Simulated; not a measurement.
# ZnS with hydrogen replacing S: Gradients around a point defect

Defect: hydrogen replacing S, cell charge +1, 24 atoms; a supercell of ZnS (space group P6_3mc) built from a COD entry, with the ions relaxed around the defect (PBE).

```cif
data_Zn12HS11
_symmetry_space_group_name_H-M 'P31m'
_symmetry_Int_Tables_number 157
_cell_length_a 6.6211
_cell_length_b 6.6211
_cell_length_c 12.5200
_cell_angle_alpha 90.000
_cell_angle_beta 90.000
_cell_angle_gamma 120.000
loop_
_atom_site_label
_atom_site_type_symbol
_atom_site_symmetry_multiplicity
_atom_site_Wyckoff_symbol
_atom_site_fract_x
_atom_site_fract_y
_atom_site_fract_z
Zn1 Zn 1 a 0.0000 0.0000 0.9558
Zn2 Zn 2 b 0.3333 0.6667 0.0026
Zn4 Zn 1 a 0.0000 0.0000 0.5059
Zn5 Zn 2 b 0.3333 0.6667 0.4970
Zn7 Zn 3 c 0.3166 0.3166 0.2535
Zn10 Zn 3 c 0.3391 0.0000 0.7465
H H 1 a 0.0000 0.0000 0.2262
S14 S 2 b 0.3333 0.6667 0.1891
S16 S 1 a 0.0000 0.0000 0.6920
S17 S 2 b 0.3333 0.6667 0.6841
S19 S 3 c 0.3281 0.3281 0.4375
S22 S 3 c 0.3400 0.0000 0.9373
```

One atom of each set is listed.

Method: Kohn–Sham DFT, PBE, plane waves and PAW, scalar-relativistic, 420 eV cutoff, Γ-centred 3×3×2 k-points, Fermi–Dirac smearing 0.01 eV, cell charge +1.

C_Q = eQV_zz/h, which is 24.18 MHz for Q = 1 b and V_zz = 10²¹ V/m²; η = (V_xx − V_yy)/V_zz.

Moments used: Q(2H) = 2.858 mb; Q(67Zn) = 122.0 mb; Q(33S) = -69.40 mb.

The last gradient column comes from a run on the pure host: its own cell of 8 atoms at the same lattice, PBE, 10×10×3 k-points, ions relaxed with PBE. Small differences can come from the two k-meshes.

Question: List the sites by distance from the defect with their parameters.

Answer: The run is not spin-polarised.

```csv
site,atoms alike,distance (Å),V_zz (10²¹ V/m²),η,C_Q (MHz),V_zz (η) in the pure host
H,1,0.00,-0.18,0.00,-0.013,S 0.11 (0.00)
Zn7,3,2.12,5.46,0.64,16.1,-0.007 (0.00)
Zn1,1,3.38,14.98,0.00,44.2,0.15 (0.00)
S19,3,3.42,2.03,0.16,-3.40,0.18 (0.00)
Zn4,1,3.50,-0.46,0.00,-1.36,0.15 (0.00)
S14,2,3.85,-2.74,0.00,4.59,0.11 (0.00)
S22,3,4.26,2.19,0.09,-3.67,0.18 (0.00)
Zn2,2,4.74,-0.50,0.00,-1.48,0.15 (0.00)
Zn5,2,5.11,0.069,0.00,0.204,0.15 (0.00)
Zn10,3,6.41,1.71,0.48,5.04,-0.007 (0.00)
S17,2,6.89,0.32,0.00,-0.542,0.11 (0.00)
```

The nearest sites are listed, then the nearest (where missing) and the farthest of each element: 11 of 12 sites, with |V_zz| up to 0.53 on the others.

Against the pure host, among the host's own atoms, the gradient tensor moves most on Zn1 at 3.38 Å, by 14.83 along its most changed direction (V_zz from 0.15 to 14.98); on S17, the farthest listed (6.89 Å), it moves by 0.21. On S22 the largest value lies along another axis than in the host, so the two V_zz can't be compared directly. On Zn4, S14 and Zn2 the defect's part outweighs the host's, and V_zz turns sign along the same axis.

The impurity has 3 Zn at 2.12 Å. It stands 0.5 Å off the host's site.

The defect repeats with the cell of 24 atoms, so it feels its images. S14, Zn2, Zn5, Zn10 and S17 lie about as near to a second image as to the first, so V_zz and η there (zeros too) aren't those beside a lone defect. The relaxation keeps the site symmetry 3m of the start, so the impurity can move only along its axis; a start off the site could end lower. A uniform background compensates the cell's charge.

Cost: of two timed runs behind this (inputs of 8 to 24 atoms), the shorter took 65 s of wall time and the longer 5.2 min, on one thread of Arm Neoverse N1 or Arm Neoverse V2. Launch command: `dft run input.yaml --threads 1 --pin off --max-ram 3072MiB --backend cpu --events-out ev --progress --plain --runs-dir out`. The machines were shared with other jobs. The program was a development build.
